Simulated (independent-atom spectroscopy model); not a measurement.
Simulated for a thin foil from relativistic binary-encounter-Bethe cross sections with tabulated yields, Coster-Kronig feeding and branching; no absorption or detector response. Only a fixed set of main lines is modelled (Kα, Kβ; from Sc Lℓ, Lη, Lα, Lβ1-4,6,15, Lγ1-3; from Gd Mα and Mβ, which are rough), and Siegbahn partners within 80 eV are merged at their weighted mean. Lines under 0.5 % are left out. Conditions: 120 keV beam, spectrum up to 40 keV.

Q: Which composition gives this spectrum?

```
energy (keV)  relative intensity
       0.743                 6.8
       0.760                 1.7
       0.851                91.2
       0.868                25.1
       0.940                 4.8
       1.037                 4.9
       1.068                 1.9
       1.188               100.0
       1.219                42.3
       1.291                 5.5
       1.582                 2.1
       1.649                0.76
       1.806                51.4
       1.872                22.1
       1.943                 3.0
       7.472                89.0
       8.265                12.1
       9.876                75.1
      10.980                10.8
      14.142                26.0
      15.832                 4.1
      16.085                0.53
```

In this model the signal per atom, relative to the largest, is 0.887 for the peak at 0.851, 0.973 for the peak at 1.188, 1.00 for the peak at 1.806.

A. SrNiGe₂
B. SrNi₂Ge₂
C. SrNi₂Ge
D. SrNi₃Ge₂

A: B. Assignments: 0.743 Ni Lℓ, 0.760 Ni Lη, 0.851 Ni Lα1,2, 0.868 Ni Lβ1, 0.940 Ni Lβ3,4, 1.037 Ge Lℓ, 1.068 Ge Lη, 1.188 Ge Lα1,2, 1.219 Ge Lβ1, 1.291 Ge Lβ3,4, 1.582 Sr Lℓ, 1.649 Sr Lη, 1.806 Sr Lα1,2, 1.872 Sr Lβ1, 1.943 Sr Lβ3,4, 7.472 Ni Kα1,2, 8.265 Ni Kβ1,3, 9.876 Ge Kα1,2, 10.980 Ge Kβ1,3, 14.142 Sr Kα1,2, 15.832 Sr Kβ1,3, 16.085 Sr Kβ2. Intensity over signal per atom gives Ni 91.2/0.887 ≈ 100, Ge 100.0/0.973 ≈ 100, Sr 51.4/1.00 ≈ 51, in the ratio 2 : 2 : 1.
